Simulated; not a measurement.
The system is EuCd2As2.

```xyz
5
Lattice="4.4704 0.0000 0.0000 -2.2352 3.8715 0.0000 0.0000 0.0000 7.2776" Properties=species:S:1:pos:R:3 pbc="T T T"
Eu    0.0000    0.0000    0.0000
Cd    0.0000    2.5810    4.6195
Cd    2.2352    1.2905    2.6581
As    0.0000    2.5810    1.7776
As    2.2352    1.2905    5.4999
```

The cell is a database's computed one.

Base run:

```yaml
Program: an electronic-structure code
Functional: LDA
Potentials_or_basis: all-electron LAPW, scalar-relativistic
Cutoff: 235 eV (chosen from the basis error)
Basis_error_allowed: 0.002 eV/atom
k_mesh: 7 × 7 × 4
Occupations: fermi-dirac, width 0.05 eV
Spin: collinear spin, ferromagnetic start
Starting_moments: "[7.0, 0.0, 0.0, 0.0, 0.0] μB"
```

Its results: pressure -4.4 GPa; net moment 6.95 μB per cell; site moments Eu +6.85; Cd +0.00; As -0.02 μB; largest force 0.025 eV/Å.

**Question.** The run is repeated on the same cell with these changes: functional from LDA to PBEsol. What comes out?

**Answer.** Pressure -2.3 GPa; net moment 6.95 μB per cell; site moments Eu +6.85; Cd +0.00; As -0.02 μB; largest force 0.057 eV/Å.

PBEsol binds less tightly than LDA, so the same cell stands under more pressure.

Caveats: an open f shell can end in a state above the lowest; a cell with one magnetic atom can't hold antiferromagnetic order, which such compounds often take.

Wall time of the runs with 5 atoms in the input: LDA band structure, 45 s; PBEsol band structure, 50 s. They ran on 4 threads of AMD EPYC 7R13 (Zen 3). Launch command: `dft run input.yaml --threads 4 --pin off --max-ram 14336MiB --backend cpu --events-out ev --progress --plain --runs-dir out`. Each time covers all that its run computed. The hosts were shared with other jobs. The program was a development build.
